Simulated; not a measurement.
Input of a run:

Contents of input.yaml:

```yaml
crystal:
  lattice:
    - [-1.637398, 1.637398, 4.388233]
    - [1.637398, -1.637398, 4.388233]
    - [1.637398, 1.637398, -4.388233]
  atoms:
    - { symbol: Pd, position: [0.361259, 0.342768, 0.009118] }
    - { symbol: Pd, position: [0.653776, 0.661672, 0.008241] }
    - { symbol: Ti, position: [-0.010956, -0.002679, -0.001909] }
hamiltonian:
  xc: pbe
  pseudopotentials: { kind: paw }
kpoints:
  mp_grid: { grid: [11, 11, 11] }
scf:
  occupations: { method: fermi_dirac, width: 0.05 }
output:
  forces: true
  stress: true
  eigenvalues: true
  write_density: true
  write_potential: true
  elf: true
  volumetric_format: npy
```

Potentials or basis: built-in PAW.

Launch:

```bash
$ dft run input.yaml --threads 2 --pin off --max-ram 5120MiB --backend cpu --events-out ev --progress --plain --runs-dir out
```

(1) Estimate the largest force.

(2) Predict the pressure.

(3) Predict the band gap on the k mesh.

Results:

(1) 0.747 eV/Å.

(2) 0.1 GPa.

(3) none (metal or under the smearing width).

Run time: the PBE single point behind this (3 atoms in its input) took 66 s of wall time on 2 threads of Intel Xeon at 2.7 GHz, with a peak memory of 1 GiB. The host was shared with other jobs. The program was a development build.
